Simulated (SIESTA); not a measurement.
The system is CaCl2.

```
Ca Cl
1.0
     6.40524    0.00000    0.00000
     0.00000    6.40524    0.00000
     0.00000    0.00000    4.18433
Ca Cl
2 4
Direct
  0.00000 0.00000 0.00000
  0.50000 0.50000 0.50000
  0.19680 0.80320 0.50000
  0.30320 0.30320 0.00000
  0.80320 0.19680 0.50000
  0.69680 0.69680 0.00000
```

The cell comes from a database or a generator and needn't be the stable form of this composition.

Base run:

```yaml
Program: SIESTA 5.4.2
Functional: LDA
Potentials_or_basis: PseudoDojo 0.4 standard (LDA files)
Basis: DZP (energy shift 0.003 Ry; two zetas on semicore shells; d shell added on Ca)
Grid_cutoff: 800 Ry
Energy_shift: 0.003 Ry
k_mesh: 4 × 4 × 7
Occupations: fermi-dirac, width 0.05 eV
Spin: no spin polarisation
```

Its results: band gap on the k mesh 4.98 eV, direct; pressure -2.9 GPa; largest force 0.103 eV/Å.

Task: The run is repeated on the same cell with these changes: functional from LDA to PBEsol; potentials or basis from PseudoDojo 0.4 standard (LDA files) to PseudoDojo 0.4 standard (PBEsol files). What comes out?

Result: Band gap on the k mesh 5.13 eV, direct; pressure -1.1 GPa; largest force 0.079 eV/Å.

Caveats: the basis of atomic orbitals isn't converged, which shifts pressures, moduli and gaps.

Not every run made on this cell is shown here.

Wall times with 6 atoms in the input: LDA band structure, 67 s; PBEsol band structure, 73 s. They ran on one thread of Arm Neoverse V2. Launch command of the longer: `siesta < CaCl2.fdf > CaCl2.out 2>&1`. The times give a sense of scale, and aren't a controlled comparison. The hosts were shared with other jobs.
